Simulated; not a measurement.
Crystal: Te2W.

```xyz
6
Lattice="3.5615 0.0000 0.0000 -1.7808 3.0844 0.0000 0.0000 0.0000 14.8472" Properties=species:S:1:pos:R:3 pbc="T T T"
W     1.7808    1.0281   11.1354
W     0.0000    2.0563    3.7118
Te    0.0000    2.0563    9.3417
Te    1.7808    1.0281    5.5056
Te    1.7808    1.0281    1.9180
Te    0.0000    2.0563   12.9292
```

Measurements of this composition are mostly on another form, of space group No. 31.

A run of the program on this cell left the log below. Logs are shortened: lines on timing, memory, paths and dates and some standing lists are left out, and cuts for length are marked.

```text
Warning: RAYON_NUM_THREADS=2 ignored (pool sized by the plan → 2); use --threads N
scf.n_extra_bands = 15 over 46 filled bands (N_el = 92.0): the run solves 61 bands
Engine: dft, x86_64-unknown-linux-gnu
Pseudopotentials: kind: paw
Pseudopotential: W, paw, valence charge 14, recommended cutoff 500 eV (meta_gga), W.paw
Pseudopotential: Te, paw, valence charge 16, recommended cutoff 500 eV (meta_gga), Te.paw
Functional definition: r2SCAN
  parameter k0 = 0.174
  parameter k1 = 0.065
  parameter a1 = 4.9479
  exchange = r2scan_x(k0 = k0, k1 = k1, a1 = a1)
  correlation = r2scan_c
Crystal: 6 atoms, lattice volume = 163.100 Å³
Basis set: ecut = 500 eV, 4183 PW (Γ), exchange–correlation on 108×108×480 points (64 copies of the dense FFT grid, shifted against one another)
Bands: 61, of which v1, the nominal top of the filled ones, is band 46 counted from 1 (45 counted from 0)
[... 42 lines left out ...]
  E_vtau       = 54.075974  (kinetic-family band-sum trace: ∫τ·v_τ [+ j·A + Jᵃ·Aᵃ] dr)
  E_ewald      = -8611.258353
  E_core_change = -0.036476  (= ΣΔE_core)
  E_smearing   = -0.000002  (= −TS)
  E_closure    = 0.000000  (closes the sum)
  Σ components = -48774.400514   (vs F -48774.400514, Δ=0.00e0)
--- Forces (eV/Å), atoms counted from 1 ---
  atom   1  W      0.00000000    -0.00000000     0.00000000
  atom   2  W      0.00000000     0.00000000     0.00000000
  atom   3  Te    -0.00000000     0.00000000    -0.00268552
  atom   4  Te     0.00000000    -0.00000000     0.00268552
  atom   5  Te    -0.00000000    -0.00000000    -0.00268552
  atom   6  Te     0.00000000     0.00000000     0.00268552
  max |Σ_I F_I| component: 3.59e-17 eV/Å
--- Stress (GPa, compression-positive) ---
       -0.019357       0.000000       0.000000
        0.000000      -0.019357       0.000000
        0.000000       0.000000      -0.068119
  P = ⅓ Tr σ = -0.0356 GPa (-0.356 kbar)
--- Band table (eV; the first three rows and the last of 24) ---
  k-point 0: bands = ["-64.5239", "-64.5239", "-28.1346", "-28.1346", "-28.1346", "-28.1346", "-28.1334", "-28.1334", "-26.2427", "-26.2427", "-26.2426", "-26.2426", "-26.2305", "-26.2305", "-26.2305", "-26.2305", "-26.1791", "-26.1791", "-26.1788", "-26.1788", "-26.1689", "-26.1689", "-26.1686", "-26.1686", "-26.1663", "-26.1657", "-26.1550", "-26.1544", "-2.3679", "-2.2485", "-1.1211", "-0.8933", "5.0603", "5.8206", "8.4340", "9.2695", "9.2695", "9.2770", "9.2770", "10.2243", "10.2243", "10.2424", "10.2424", "10.2879", "10.4902", "11.2601", "14.4227", "14.4227", "14.4739", "14.4739", "14.6970", "14.6970", "14.8162", "14.8162", "16.5323", "17.3932", "18.4531", "19.5764", "19.6020", "20.1097", "20.5066"]
  k-point 1: bands = ["-64.5239", "-64.5239", "-28.1346", "-28.1346", "-28.1346", "-28.1346", "-28.1334", "-28.1334", "-26.2426", "-26.2426", "-26.2426", "-26.2426", "-26.2305", "-26.2305", "-26.2305", "-26.2305", "-26.1789", "-26.1789", "-26.1789", "-26.1789", "-26.1688", "-26.1688", "-26.1688", "-26.1688", "-26.1660", "-26.1660", "-26.1547", "-26.1547", "-2.3126", "-2.3126", "-1.0041", "-1.0041", "5.3915", "5.3915", "9.1918", "9.1918", "9.2732", "9.2732", "9.2732", "9.2732", "10.2334", "10.2334", "10.2334", "10.2334", "11.0843", "11.0843", "14.4429", "14.4429", "14.4429", "14.4429", "14.7618", "14.7618", "14.7618", "14.7618", "17.0289", "17.0289", "18.7919", "18.7919", "19.7539", "19.7539", "20.6297"]
  k-point 2: bands = ["-64.5235", "-64.5235", "-28.1453", "-28.1453", "-28.1378", "-28.1378", "-28.1350", "-28.1350", "-26.2403", "-26.2403", "-26.2402", "-26.2402", "-26.2318", "-26.2318", "-26.2289", "-26.2289", "-26.1793", "-26.1790", "-26.1775", "-26.1772", "-26.1716", "-26.1712", "-26.1679", "-26.1676", "-26.1637", "-26.1631", "-26.1537", "-26.1532", "-2.1820", "-2.0628", "-0.9990", "-0.7792", "5.2698", "6.0258", "8.3122", "8.7996", "8.8174", "9.4133", "9.4265", "9.4486", "9.9632", "9.9873", "10.1252", "10.5103", "10.6988", "11.1038", "13.9156", "13.9935", "14.0291", "14.1037", "14.3354", "14.4834", "14.6082", "14.7157", "17.1487", "18.1080", "18.7420", "19.7184", "19.7421", "20.0402", "20.0978"]
  k-point 23: bands = ["-64.5200", "-64.5200", "-28.2068", "-28.2068", "-28.1960", "-28.1960", "-28.1490", "-28.1490", "-26.2318", "-26.2318", "-26.2301", "-26.2301", "-26.2273", "-26.2273", "-26.2156", "-26.2156", "-26.1855", "-26.1855", "-26.1846", "-26.1846", "-26.1584", "-26.1584", "-26.1541", "-26.1541", "-26.1489", "-26.1489", "-26.1426", "-26.1426", "0.2453", "0.2453", "0.5536", "0.5536", "6.0180", "6.0180", "6.3275", "6.3275", "7.0288", "7.0288", "7.6551", "7.6551", "8.1100", "8.1100", "9.2472", "9.2472", "11.2787", "11.2787", "12.4073", "12.4073", "13.5162", "13.5162", "14.2529", "14.2529", "15.4679", "15.4679", "16.4479", "16.4479", "16.6577", "16.6577", "18.7574", "18.7574", "20.4274"]
```

**Question.** Write the input and the command behind it.

**Answer.** Band structure with r2SCAN, no spin polarisation. The files as run (others can give the same):

input.yaml
```yaml
crystal:
  lattice:
    - [3.5615466478, 0.0, 0.0]
    - [-1.7807733239, 3.0843898738, 0.0]
    - [0.0, 0.0, 14.8472257]
  atoms:
    - { symbol: W, position: [0.6666666667, 0.3333333333, 0.75] }
    - { symbol: W, position: [0.3333333333, 0.6666666667, 0.25] }
    - { symbol: Te, position: [0.3333333333, 0.6666666667, 0.6291849] }
    - { symbol: Te, position: [0.6666666667, 0.3333333333, 0.3708151] }
    - { symbol: Te, position: [0.6666666667, 0.3333333333, 0.1291849] }
    - { symbol: Te, position: [0.3333333333, 0.6666666667, 0.8708151] }
hamiltonian:
  xc: r2scan
  pseudopotentials: { kind: paw }
kpoints:
  mp_grid: { grid: [9, 9, 2] }
  band_path:
    path:
      - [[0.0, 0.0, 0.0], [0.5, 0.0, 0.0], [0.3333333333, 0.3333333333, 0.0], [0.0, 0.0, 0.0], [0.0, 0.0, 0.5], [0.5, 0.0, 0.5], [0.3333333333, 0.3333333333, 0.5], [0.0, 0.0, 0.5]]
      - [[0.5, 0.0, 0.5], [0.5, 0.0, 0.0]]
      - [[0.3333333333, 0.3333333333, 0.0], [0.3333333333, 0.3333333333, 0.5]]
    npoints: 14
scf:
  occupations: { method: fermi_dirac, width: 0.05 }
  n_extra_bands: 15
output:
  forces: true
  stress: true
  eigenvalues: true
  fatbands: true
```

Potentials or basis: built-in PAW.
The run is started by
```console
$ dft run input.yaml --threads 2 --pin off --max-ram 5632MiB --backend cpu --events-out ev --progress --plain --runs-dir out
```

Caveat: spin-orbit coupling is left out, which moves the levels of the heavy elements; the PAW data sets come from PBE, with cores solved anew for the run's functional, which leaves a small shift of forces and pressure.
